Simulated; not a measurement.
The system is TiRh.

```
Rh Ti
1.0
     3.11520    0.00000    0.00000
     0.00000    3.11520    0.00000
     0.00000    0.00000    3.11520
Rh Ti
1 1
Direct
  0.00000 0.00000 0.00000
  0.50000 0.50000 0.50000
```

The cell comes from a database or a generator and needn't be the stable form of this composition.

| Item | Value |
| --- | --- |
| Program | unnamed code |
| Task | relaxation of cell and atoms |
| Functional | RPBE |
| Dispersion | D4 |
| Potentials or basis | built-in PAW |
| Cutoff | 420 eV (not typed: the program's choice for these potentials) |
| k mesh | 9 × 9 × 9 |
| Occupations | fermi-dirac, width 0.05 eV |
| Spin | no spin polarisation |

At the start: volume 15.12 Å³/atom.

Q: Where does the relaxation end?

A: It ends after 5 steps and the volume is 14.61 Å³/atom (-3.3 %); space group Pm-3m (No. 221, to 0.05 Å).

The path:
| step | energy change (eV) | largest force (eV/Å) | volume (Å³) |
| --- | --- | --- | --- |
| 1 | 0.0000 | 0.0000 | 30.23 |
| 2 | -0.0051 | 0.0000 | 28.38 |
| 3 | -0.0204 | 0.0000 | 29.28 |
| 4 | -0.0205 | 0.0000 | 29.23 |
| 5 | -0.0200 | 0.0000 | 29.23 |

Final structure:
```
Rh Ti
1.0
     3.08035    0.00000    0.00000
     0.00000    3.08035    0.00000
     0.00000    0.00000    3.08035
Rh Ti
1 1
Direct
  0.00000 0.00000 0.00000
  0.50000 0.50000 0.50000
```

Caveat: the plane-wave basis is chosen anew once the cell has moved, so the energies of steps on either side of that aren't comparable; pairwise dispersion overbinds metals, which lowers pressure and volume; the PAW data sets come from PBE, with cores solved anew for the run's functional, which leaves a small shift of forces and pressure.

The RPBE+D4 cell relaxation behind this (2 atoms in its input) took 5.7 s of wall time on 2 threads of Arm Neoverse V1, with a peak memory of 0.32 GiB. The command was `dft run input.yaml --threads 2 --pin off --max-ram 5632MiB --backend cpu --events-out ev --progress --plain --runs-dir out`. The host was shared with other jobs. The program was a development build.
